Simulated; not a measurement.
# TiAl3 (I4/mmm), ideal shear of a crystal plane

Method: DFT PBE, scalar-relativistic, plane waves, PAW. Cutoff 420 eV, Γ-centred 12×12×3 k-points, Gaussian smearing of 0.15 eV. No spin polarisation. Energies are free energies at this smearing, counted from the undisturbed cell; pressure is positive in compression.

The undisturbed cell (relaxed at this level):

```
CELL_PARAMETERS angstrom
-3.84535 0.00000 0.00000
0.00000 -3.84535 0.00000
0.00000 0.00000 17.24562
ATOMIC_POSITIONS crystal
Ti 0.00000 0.00000 0.43750
Ti 0.50000 0.50000 0.18750
Ti 0.00000 0.00000 0.93750
Ti 0.50000 0.50000 0.68750
Al 0.50000 0.50000 0.43750
Al 0.00000 0.00000 0.18750
Al 0.50000 0.50000 0.93750
Al 0.00000 0.00000 0.68750
Al 0.50000 0.00000 0.31250
Al 0.00000 0.50000 0.06250
Al 0.50000 0.00000 0.81250
Al 0.00000 0.50000 0.56250
Al 0.00000 0.50000 0.31250
Al 0.50000 0.00000 0.06250
Al 0.00000 0.50000 0.81250
Al 0.50000 0.00000 0.56250
```

The cut lies on the cell's a–b face, a (0 0 1) plane (indices in the standard cell, whose axes needn't be the Cartesian ones shown) of area 14.79 Å², between layers 2.16 Å apart. Vector c is tilted by f times 1·a + 0·b (length 3.845 Å) with the atoms' Cartesian places fixed: one unrelaxed fault a cell. The traction is dγ/du, the slope of γ against the slip u in Å. Some rows repeat others by symmetry and weren't run.

| f | γ (mJ/m²) | traction (GPa) |
| --- | --- | --- |
| 0.0000 | 0 | 0.0 |
| 0.1000 | 275 | 14.4 |
| 0.2000 | 1100 | 28.0 |
| 0.3000 | 2326 | 33.7 |
| 0.4000 | 3502 | 24.7 |
| 0.5000 | 4016 | 0.0 |
| 0.6000 | 3502 | -24.7 |
| 0.8000 | 1100 | -28.0 |

Problem. Read off the first barrier and the stress needed to climb it, and compare with Frenkel's sinusoid.

Solution. The first sampled maximum lies at f = 0.500, a slip of 1.92 Å, with γ ≈ 4016 mJ/m², which stands in for the unstable fault energy γ_us, and the steepest sampled slope before it is 33.7 GPa. A sinusoid γ = γ_us sin²(πu/λ) with its maximum there has λ = 3.85 Å and a largest slope πγ_us/λ = 32.8 GPa (1 mJ/m² per Å = 0.01 GPa).

Problem. Is there a metastable fault on this line?

Solution. Apart from points where γ returns to about zero, no local minimum shows among the samples, so at this sampling the line offers no fault for a dislocation to split on; a fault can still lie off the line.

The cut is rigid; relaxing the faces lowers these energies and usually the stresses.

In a metal these slopes depend on the k mesh and the smearing.

Cost: 6 runs of about 17 core-minutes in all, on Intel Xeon Platinum 8259CL (Skylake/Cascade Lake) (shared hosts).